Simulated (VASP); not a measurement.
# AlAs (F-43m) in VASP: further runs

The runs below take AlAs through single point, with RPBE, r2SCAN0, BLYP, PBEsol.

Everything below comes from runs of VASP 6.6.1. Logs are shortened: lines on timing, memory, paths and dates and some standing lists are left out, and cuts for length are marked.

**What was measured.**

From a printed reference work, data compilation, for a bulk crystal of AlAs at 4 K: band gap 2.229 ± 0.001 eV (an exciton energy, a little under the gap).

How close the calculation comes is told below.

## (1) The cell of the first run

The structure is cubic, space group F-43m (No. 216). The conventional cell has a = 5.661 Å, b = 5.661 Å, c = 5.661 Å, α = 90.00°, β = 90.00°, γ = 90.00°. As (site symmetry -43m) has 4 Al at 2.45 Å within 3.2 Å. Within 3.2 Å of Al (site symmetry -43m) lie 4 As at 2.45 Å.

## (2) Single point, RPBE, non-collinear spin, zero start, spin-orbit coupling

File INCAR:

```
SYSTEM = AlAs
  PREC = Accurate
  ENCUT = 500
  EDIFF = 1E-6
  ISMEAR = -1
  SIGMA = 0.15
  LREAL = .FALSE.
  LASPH = .TRUE.
  NELM = 200
  ALGO = Normal
  ISIF = 2
  LWAVE = .FALSE.
  LCHARG = .FALSE.
  MAGMOM = 0 0 0 0 0 0
  LORBIT = 11
  LSORBIT = .TRUE.
  GGA_COMPAT = .FALSE.
  LORBMOM = .TRUE.
  GGA = RP
  NBANDS = 20
```

File KPOINTS:

```
Automatic mesh
0
G
  8 8 8
  0 0 0
```

File POSCAR:

```
AlAs
1.0
    0.0000000000      2.8304000000      2.8304000000
    2.8304000000      0.0000000000      2.8304000000
    2.8304000000      2.8304000000      0.0000000000
As Al
1 1
Direct
    0.2500000000      0.2500000000      0.2500000000
    0.0000000000      0.0000000000      0.0000000000
```

Potentials or basis: VASP PAW PBE potentials, release 64 (As, Al).

The run is started by

```sh
$ cat potpaw_PBE.64/As/POTCAR potpaw_PBE.64/Al/POTCAR > POTCAR
$ mpirun -np 1 vasp_ncl > vasp.out
```

OUTCAR:

```text
SYSTEM = AlAs
   PREC = Accurate
   ENCUT = 500
   EDIFF = 1E-6
   ISMEAR = -1
   LREAL = .FALSE.
   LASPH = .TRUE.
   NELM = 200
   ISIF = 2
   LORBIT = 11
   LSORBIT = .TRUE.
   GGA = RP

 ion  position               nearest neighbor table
   1  0.250  0.250  0.250-   2 2.45   2 2.45   2 2.45   2 2.45
   2  0.000  0.000  0.000-   1 2.45   1 2.45   1 2.45   1 2.45

  LATTYP: Found a face centered cubic cell.
 ALAT       =     5.6608000000

  Lattice vectors:

 A1 = (   0.0000000000,   2.8304000000,   2.8304000000)
 A2 = (   2.8304000000,   0.0000000000,   2.8304000000)
 A3 = (   2.8304000000,   2.8304000000,   0.0000000000)

Analysis of symmetry for initial positions (statically):
=====================================================================
 Subroutine PRICEL returns:
 Original cell was already a primitive cell.

 Routine SETGRP: Setting up the symmetry group for a
 face centered cubic supercell.

 Subroutine GETGRP returns: Found 24 space group operations
 (whereof 24 operations were pure point group operations)
 out of a pool of 48 trial point group operations.

The static configuration has the point symmetry T_d .

Analysis of symmetry for dynamics (positions and initial velocities):
=====================================================================
 Subroutine PRICEL returns:
 Original cell was already a primitive cell.

 Routine SETGRP: Setting up the symmetry group for a
 face centered cubic supercell.

 Subroutine GETGRP returns: Found 24 space group operations
 (whereof 24 operations were pure point group operations)
 out of a pool of 48 trial point group operations.

The dynamic configuration has the point symmetry T_d .

Analysis of structural, dynamic, and magnetic symmetry:
=====================================================================
 Subroutine PRICEL returns:
 Original cell was already a primitive cell.

 Routine SETGRP: Setting up the symmetry group for a
 face centered cubic supercell.

 Subroutine GETGRP returns: Found 24 space group operations
 (whereof 24 operations were pure point group operations)
 out of a pool of 48 trial point group operations.

The overall configuration has the point symmetry T_d .

 Subroutine INISYM returns: Found 24 space group operations
 (whereof 24 operations are pure point group operations),
 and found     1 'primitive' translations

----------------------------------------------------------------------------------------

                                     Primitive cell

  volume of cell :      45.3496

  direct lattice vectors                    reciprocal lattice vectors
     0.000000000  2.830400000  2.830400000    -0.176653477  0.176653477  0.176653477
     2.830400000  0.000000000  2.830400000     0.176653477 -0.176653477  0.176653477
     2.830400000  2.830400000  0.000000000     0.176653477  0.176653477 -0.176653477

  length of vectors
     4.002790067  4.002790067  4.002790067     0.305972797  0.305972797  0.305972797

  position of ions in fractional coordinates (direct lattice)
     0.250000000  0.250000000  0.250000000
     0.000000000  0.000000000  0.000000000

  ion indices of the primitive-cell ions
   primitive index   ion index
                 1           1
                 2           2

----------------------------------------------------------------------------------------

 KPOINTS: Automatic mesh

Automatic generation of k-mesh.
 Grid dimensions read from file:
 generate k-points for:    8    8    8

 Generating k-lattice:

  Cartesian coordinates                     Fractional coordinates (reciprocal lattice)
    -0.022081685  0.022081685  0.022081685     0.125000000  0.000000000  0.000000000
     0.022081685 -0.022081685  0.022081685     0.000000000  0.125000000  0.000000000
     0.022081685  0.022081685 -0.022081685     0.000000000  0.000000000  0.125000000

  Length of vectors
     0.038246600  0.038246600  0.038246600

  Shift w.r.t. Gamma in fractional coordinates (k-lattice)
     0.000000000  0.000000000  0.000000000

 Subroutine IBZKPT returns following result:
 ===========================================

 Found     43 irreducible k-points:

 Following reciprocal coordinates:
            Coordinates               Weight
  0.000000  0.000000  0.000000      1.000000
  0.125000  0.000000  0.000000      4.000000
 -0.125000  0.000000  0.000000      4.000000
  0.250000  0.000000  0.000000      4.000000
 -0.250000  0.000000  0.000000      4.000000
  0.375000  0.000000  0.000000      4.000000
[... 16 lines left out ...]
 -0.375000 -0.250000  0.000000     12.000000
  0.500000  0.250000  0.000000     12.000000
 [... further k-points ...]
[... 23 lines left out ...]
   NFREE  =      0    steps in history (QN), initial steepest desc. (CG)
   ISIF   =      2    stress and relaxation
   ISYM   =      2    0-nonsym 1-usesym 2-fastsym
   POTIM  = 0.5000    time-step for ionic-motion
   TEBEG  =    0.0;   TEEND  =   0.0 temperature during run
[... 65 lines left out ...]
  -------------------------------------------------------------------------------------
  Total        1.2152257      1.2152257      1.2152257     -0.0000000     -0.0000000      0.0000000
  in kB       42.9332801     42.9332801     42.9332801     -0.0000000     -0.0000000      0.0000000
  external PRESSURE =      42.9332801 kB  Pullay stress =       0.0000000 kB

 VOLUME and BASIS-vectors are now :
 -----------------------------------------------------------------------------
  energy-cutoff  :      500.00
  volume of cell :       45.35
      direct lattice vectors                 reciprocal lattice vectors
     0.000000000  2.830400000  2.830400000    -0.176653477  0.176653477  0.176653477
     2.830400000  0.000000000  2.830400000     0.176653477 -0.176653477  0.176653477
     2.830400000  2.830400000  0.000000000     0.176653477  0.176653477 -0.176653477

 POSITION                                       TOTAL-FORCE (eV/Angst)
 -----------------------------------------------------------------------------------
      1.41520      1.41520      1.41520        -0.000000     -0.000000     -0.000000
      0.00000      0.00000      0.00000         0.000000      0.000000      0.000000
 -----------------------------------------------------------------------------------
    total drift:                                0.000000      0.000000      0.000000

  FREE ENERGIE OF THE ION-ELECTRON SYSTEM (eV)
  ---------------------------------------------------
  free  energy   TOTEN  =        -8.7976825295 eV

  energy  without entropy=       -8.7971687953  energy(sigma->0) =       -8.79742566

 orbital moment (x)

 # of ion     p       d       tot
 ----------------------------------------
  1         0.000   0.000   0.000
  2         0.000   0.000   0.000
 ----------------------------------------
            0.000   0.000   0.000

 orbital moment (y)

 # of ion     p       d       tot
 ----------------------------------------
  1         0.000   0.000   0.000
  2        -0.000   0.000  -0.000
 ----------------------------------------
           -0.000   0.000  -0.000

 orbital moment (z)

 # of ion     p       d       tot
 ----------------------------------------
  1        -0.000   0.000  -0.000
  2         0.000   0.000   0.000
 ----------------------------------------
           -0.000   0.000  -0.000

 Spin-Orbit-Coupling matrix elements

 Ion:    1  E_soc:     -0.0223995
 l=   1
     0.0000000    -0.0037249    -0.0037249
    -0.0037249     0.0000000    -0.0037249
    -0.0037249    -0.0037249     0.0000000
 l=   2
     0.0000000    -0.0000041     0.0000000    -0.0000041    -0.0000043
    -0.0000041     0.0000000    -0.0000032    -0.0000041    -0.0000011
     0.0000000    -0.0000032     0.0000000    -0.0000032     0.0000000
    -0.0000041    -0.0000041    -0.0000032     0.0000000    -0.0000011
    -0.0000043    -0.0000011     0.0000000    -0.0000011     0.0000000
 l=   3
     0.0000000     0.0000000     0.0000000     0.0000000     0.0000000     0.0000000     0.0000000
     0.0000000     0.0000000     0.0000000     0.0000000     0.0000000     0.0000000     0.0000000
     0.0000000     0.0000000     0.0000000     0.0000000     0.0000000     0.0000000     0.0000000
     0.0000000     0.0000000     0.0000000     0.0000000     0.0000000     0.0000000     0.0000000
     0.0000000     0.0000000     0.0000000     0.0000000     0.0000000     0.0000000     0.0000000
     0.0000000     0.0000000     0.0000000     0.0000000     0.0000000     0.0000000     0.0000000
     0.0000000     0.0000000     0.0000000     0.0000000     0.0000000     0.0000000     0.0000000

 Ion:    2  E_soc:     -0.0001837
 l=   1
     0.0000000    -0.0000306    -0.0000306
    -0.0000306     0.0000000    -0.0000306
    -0.0000306    -0.0000306     0.0000000
 l=   2
     0.0000000     0.0000000     0.0000000     0.0000000     0.0000000
     0.0000000     0.0000000     0.0000000     0.0000000     0.0000000
     0.0000000     0.0000000     0.0000000     0.0000000     0.0000000
     0.0000000     0.0000000     0.0000000     0.0000000     0.0000000
     0.0000000     0.0000000     0.0000000     0.0000000     0.0000000
 l=   3
     0.0000000     0.0000000     0.0000000     0.0000000     0.0000000     0.0000000     0.0000000
     0.0000000     0.0000000     0.0000000     0.0000000     0.0000000     0.0000000     0.0000000
     0.0000000     0.0000000     0.0000000     0.0000000     0.0000000     0.0000000     0.0000000
     0.0000000     0.0000000     0.0000000     0.0000000     0.0000000     0.0000000     0.0000000
     0.0000000     0.0000000     0.0000000     0.0000000     0.0000000     0.0000000     0.0000000
     0.0000000     0.0000000     0.0000000     0.0000000     0.0000000     0.0000000     0.0000000
     0.0000000     0.0000000     0.0000000     0.0000000     0.0000000     0.0000000     0.0000000

 total charge

# of ion       s       p       d       tot
------------------------------------------
    1        1.187   1.692   0.025   2.904
    2        0.406   0.370   0.000   0.777
--------------------------------------------------
tot          1.593   2.063   0.025   3.681

 magnetization (x)

# of ion       s       p       d       tot
------------------------------------------
    1       -0.000   0.000   0.000   0.000
    2        0.000  -0.000   0.000   0.000
--------------------------------------------------
tot          0.000  -0.000   0.000   0.000

 magnetization (y)

# of ion       s       p       d       tot
------------------------------------------
    1        0.000  -0.000   0.000  -0.000
    2        0.000   0.000   0.000   0.000
--------------------------------------------------
tot          0.000   0.000   0.000   0.000

 magnetization (z)

# of ion       s       p       d       tot
------------------------------------------
    1       -0.000  -0.000   0.000  -0.000
    2       -0.000  -0.000   0.000  -0.000
--------------------------------------------------
tot         -0.000  -0.000   0.000  -0.000
```

It took 89 s on 1 thread of Intel Xeon Platinum 8259CL at 2.50GHz (Skylake/Cascade Lake), shared host; peak memory 0.3 GiB.

What came out:

```
Free energy                                           : -8.7977 eV
Pressure                                              : 4.3 GPa
Net moment                                            : 0.00 μB per cell
Valence electrons inside the program's atomic spheres : As 2.90; Al 0.78
```

Moments on the atoms (μB; x, y, z):
```
As  0.00 0.00 0.00
Al  0.00 0.00 0.00
```

Caveat: the cell stands under pressure; the PAW data sets were made with another functional, which shifts forces and pressure a little.

## (3) Single point, r2SCAN0, non-collinear spin, zero start, spin-orbit coupling (28.34 Å³/atom)

This run uses another cell than the first one, of 28.34 Å³/atom.

File POSCAR:

```
AlAs
1.0
    0.0000000000      3.0489559750      3.0489559750
    3.0489559750      0.0000000000      3.0489559750
    3.0489559750      3.0489559750      0.0000000000
As Al
1 1
Direct
    0.2500000000      0.2500000000      0.2500000000
    0.0000000000      0.0000000000      0.0000000000
```

File INCAR.step1:

```
ALGO = Normal ; EDIFF = 1E-5
ENCUT = 440 ; GGA = PE
GGA_COMPAT = F ; ISIF = 2
ISMEAR = -1 ; LASPH = T
LCHARG = F ; LORBIT = 11
LORBMOM = T ; LREAL = F
LSORBIT = T ; LWAVE = T
MAGMOM = 0 0 0 0 0 0 ; NBANDS = 20
NELM = 200 ; PREC = Accurate
SIGMA = 0.05
```

File INCAR.step2:

```
AEXX = 0.25 ; ALGO = Normal
EDIFF = 1E-6 ; ENCUT = 440
GGA_COMPAT = F ; ISIF = 2
ISMEAR = -1 ; ISTART = 1
LASPH = T ; LCHARG = F
LHFCALC = T ; LMIXTAU = T
LORBIT = 11 ; LORBMOM = T
LREAL = F ; LSORBIT = T
LWAVE = F ; MAGMOM = 0 0 0 0 0 0
METAGGA = R2SCAN ; NBANDS = 20
NELM = 200 ; PREC = Accurate
PRECFOCK = Normal ; SIGMA = 0.05
```

File KPOINTS:

```
k-points
0
Gamma
  4 4 4
```

Potentials or basis: VASP PAW PBE potentials, release 64 (As, Al).

The run is started by

```sh
$ cat potpaw_PBE.64/As/POTCAR potpaw_PBE.64/Al/POTCAR > POTCAR
$ cp INCAR.step1 INCAR
$ mpirun -np 1 vasp_ncl > vasp.out
$ cp INCAR.step2 INCAR
$ mpirun -np 1 vasp_ncl > vasp.out
```

It took 20 min on 1 thread of Intel Xeon Platinum 8259CL at 2.50GHz (Skylake/Cascade Lake), shared host; peak memory 0.33 GiB.

Results (log left out):

```
Free energy                                           : -21.4099 eV
Pressure                                              : -11.6 GPa
Net moment                                            : 0.00 μB per cell
Valence electrons inside the program's atomic spheres : As 2.83; Al 0.77
```

Moments on the atoms (μB; x, y, z):
```
As  0.00 0.00 0.00
Al  0.00 0.00 0.00
```

Caveat: the k points lie up to 0.45 Å⁻¹ apart; the PAW data sets were made with another functional, which shifts forces and pressure a little.

## (4) Single point, BLYP

This run uses another cell than the first one, of 24.32 Å³/atom.

File INCAR:

```
  PREC = Accurate
  ENCUT = 510
  EDIFF = 1E-6
  ISMEAR = -1
  SIGMA = 0.05
  LREAL = False
  LASPH = True
  NELM = 120
  ALGO = Normal
  ISIF = 2
  LWAVE = False
  LCHARG = True
  GGA = B5
  ALDAX = 1.0
  AGGAX = 1.0
  AGGAC = 1.0
  ALDAC = 0.0
  LELF = True
  LVHAR = True
  NBANDS = 16
  GGA_COMPAT = False
```

File KPOINTS:

```
regular mesh
0
Gamma
  8 8 8
```

File POSCAR:

```
AlAs
1.0
    0.0000000000      2.8974597984      2.8974597984
    2.8974597984      0.0000000000      2.8974597984
    2.8974597984      2.8974597984      0.0000000000
As Al
1 1
Direct
    0.7500000000      0.7500000000      0.7500000000
    0.0000000000      0.0000000000      0.0000000000
```

Potentials or basis: VASP PAW PBE potentials, release 64 (As_d, Al).

The run is started by

```sh
$ cat potpaw_PBE.64/As_d/POTCAR potpaw_PBE.64/Al/POTCAR > POTCAR
$ mpirun -np 1 vasp_std > vasp.out
```

It took 20 s on 1 thread of Intel Xeon Platinum 8488C (Sapphire Rapids), shared host; peak memory 0.17 GiB.

Results (log left out):

```
Free energy            : -8.1811 eV
Pressure               : 0.2 GPa
Band gap on the k mesh : 1.53 eV
```

Levels at points of the mesh, in eV from the valence-band top:
```csv
k point,band 5,band 6,band 7,band 8,band 9,band 10,band 11,band 12,band 13,band 14
"(0.00, 0.00, 0.00)",-34.21,-11.48,0.00,0.00,0.00,1.53,4.26,4.26,4.26,8.70
"(0.50, 0.00, 0.00)",-34.21,-10.25,-5.19,-0.76,-0.76,1.95,4.77,4.77,7.90,10.77
"(0.50, 0.50, 0.00)",-34.21,-9.78,-5.15,-1.97,-1.97,1.80,2.41,9.83,9.83,11.10
```

Caveat: the PAW data sets were made with another functional, which shifts forces and pressure a little.

## (5) Single point, PBEsol

This run uses another cell than the first one, of 17.81 Å³/atom.

File INCAR:

```
SYSTEM = AlAs
PREC     = Accurate       ! precision mode
ENCUT    = 500            ! plane-wave cutoff, eV
EDIFF    = 1E-6           ! SCF threshold, eV
ISMEAR   = -1             ! smearing method
SIGMA    = 0.05           ! smearing width, eV
LREAL    = .False.        ! projectors in reciprocal space
LASPH    = .True.         ! aspherical terms in the spheres
NELM     = 120            ! most SCF steps
ALGO     = Normal         ! electronic algorithm
ISIF     = 2              ! what is computed and relaxed
LWAVE    = .False.        ! write WAVECAR
LCHARG   = .False.        ! write CHGCAR
GGA      = PS             ! functional
NBANDS   = 11             ! bands
GGA_COMPAT= .False.
```

File KPOINTS:

```
Automatic mesh
0
Gamma
  8 8 8
  0 0 0
```

File POSCAR:

```
AlAs
1.0
    0.0000000000      2.6113303214      2.6113303214
    2.6113303214      0.0000000000      2.6113303214
    2.6113303214      2.6113303214      0.0000000000
As Al
1 1
Direct
    0.7500000000      0.7500000000      0.7500000000
    0.0000000000      0.0000000000      0.0000000000
```

Potentials or basis: VASP PAW PBE potentials, release 64 (As, Al).

The run is started by

```sh
$ cat potpaw_PBE.64/As/POTCAR potpaw_PBE.64/Al/POTCAR > POTCAR
$ mpirun -np 1 vasp_std > vasp.out
```

Wall time 22 s (1 thread of Intel Xeon 8259CL, shared host); peak memory 0.15 GiB.

It converged, with:

| Property | Result |
| --- | --- |
| Free energy | -9.2680 eV |
| Pressure | 30.9 GPa |
| Band gap on the k mesh | 0.80 eV (least direct gap 3.58 eV) |

Levels at points of the mesh, in eV from the valence-band top:
```csv
k point,band 1,band 2,band 3,band 4,band 5,band 6,band 7,band 8,band 9
"(0.00, 0.00, 0.00)",-13.45,0.00,0.00,0.00,3.99,4.69,4.69,4.69,9.47
"(0.50, 0.00, 0.00)",-11.39,-6.85,-1.00,-1.00,3.04,4.75,4.75,7.94,12.56
"(0.50, 0.50, 0.00)",-10.57,-6.42,-2.78,-2.78,0.80,2.16,12.11,12.11,14.04
```

Caveat: the cell stands under pressure; semilocal functionals underestimate gaps, and a narrow one can read as zero; the PAW data sets were made with another functional, which shifts forces and pressure a little. A k mesh can miss the band edges.

## (6) Overview

| level | potentials or basis | spin | cell | k mesh | cutoff (eV) | smearing | grid for exact exchange (PRECFOCK) | share of exact exchange | gap on the mesh (eV) | pressure (GPa) | moment (μB) |
| --- | --- | --- | --- | --- | --- | --- | --- | --- | --- | --- | --- |
| RPBE | VASP PAW PBE potentials, release 64 (As, Al) | non-collinear, zero start, SOC | a = 4.003 Å, angles 60.0°, 2 atoms | 8 × 8 × 8 | 500 | fermi-dirac 0.15 eV | - | - | - | 4.3 | 0.00 |
| r2SCAN0 | VASP PAW PBE potentials, release 64 (As, Al) | non-collinear, zero start, SOC | a = 4.312 Å, angles 60.0°, 2 atoms | 4 × 4 × 4 | 440 | fermi-dirac 0.05 eV | Normal | 0.25 | - | -11.6 | 0.00 |
| BLYP | VASP PAW PBE potentials, release 64 (As_d, Al) | off | a = 4.098 Å, angles 60.0°, 2 atoms | 8 × 8 × 8 | 510 | fermi-dirac 0.05 eV | - | - | 1.53 | 0.2 | - |
| PBEsol | VASP PAW PBE potentials, release 64 (As, Al) | off | a = 3.693 Å, angles 60.0°, 2 atoms | 8 × 8 × 8 | 500 | fermi-dirac 0.05 eV | - | - | 0.80 | 30.9 | - |

Alike in all rows: task single point.

Caveats: some runs use coarse meshes; the PAW data sets were made with another functional, which shifts forces and pressure a little; the cell stands under pressure (at least some runs); semilocal functionals underestimate gaps, and a narrow one can read as zero (at least some runs).

Absolute energies hang on the potentials; compare differences alone.

## (7) How close it comes

Step 4. Measured gap of AlAs: 2.229 eV (an exciton energy, a little under the gap; 4 K; a printed reference work, data compilation). This calculation gives 1.53 eV (-0.70 eV). Spin-orbit coupling on As is left out. The value is that of BLYP on a finite k mesh, which can miss the band edges, without temperature or zero-point motion. Semilocal functionals fall short of measured gaps as a rule.
